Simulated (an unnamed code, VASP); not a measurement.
# HfO2: VASP and the unnamed code over several settings

```xyz
12
Lattice="5.1844 0.0000 0.0000 0.0000 4.9712 0.0000 0.0000 0.0000 4.9989" Properties=species:S:1:pos:R:3 pbc="T T T"
Hf    5.0133    3.6415    3.7064
Hf    2.7633    3.6415    1.2069
Hf    2.4211    1.3297    3.7064
Hf    0.1711    1.3297    1.2069
O     3.2772    4.6165    4.3954
O     4.4994    4.6165    1.8959
O     1.2129    2.6839    2.4609
O     1.3793    2.6839    4.9604
O     3.9715    2.2873    4.9604
O     3.8051    2.2873    2.4609
O     0.6850    0.3547    4.3954
O     1.9072    0.3547    1.8959
```

Change from the starting cell: volume scaled by 0.98.

Single points on this cell with VASP 6.6.1 and the unnamed code. Each row is one pair of runs. Alike in all rows: spin: off; k mesh: 5 × 6 × 5; smearing: fermi-dirac, width 0.05 eV; VASP's potentials, cutoff: VASP PAW PBE potentials, release 64 (Hf_pv, O), 520 eV.

```csv
level,"unnamed code's potentials, cutoff","gap on the k mesh at the Fermi level (eV), VASP","gap on the k mesh at the Fermi level (eV), the unnamed code","least direct gap on the mesh (eV), VASP","least direct gap on the mesh (eV), the unnamed code","pressure (GPa), VASP","pressure (GPa), the unnamed code"
PBE,"unnamed-code PAW, 420 eV",4.51,4.55,4.71,4.75,12.1,15.7
PBE,"unnamed-code PAW earlier set, 900 eV",4.51,4.55,4.71,4.74,12.1,15.8
PBE,"SPMS NC, 1034 eV",4.51,4.57,4.71,4.78,12.1,13.1
```

Gap on the k mesh at the fermi level (eV): the two programs differ by at most 0.062; least direct gap on the mesh (eV): the two programs differ by at most 0.065; pressure (GPa): the two programs differ by at most 3.65.

Caveats: spin-orbit coupling is left out, which moves the levels of the heavy elements (some rows); an odd mesh through Γ misses points on the zone boundary, where band edges often lie (VASP); odd divisions of the mesh miss points on the zone boundary, where band edges often lie, so the gap on the mesh can be too wide (unnamed code); the pressure holds a Pulay correction of +0.8 GPa for the finite cutoff (unnamed code); the pressure holds a Pulay correction of +0.5 GPa for the finite cutoff (unnamed code).

Wall times: PBE single point in the unnamed code (3 runs), 13 to 72 s each on 2 to 4 threads. They ran on various Arm Neoverse and Intel Xeon processors. The times give a sense of scale, and aren't a controlled comparison. The hosts were shared, and the unnamed code was a development build.
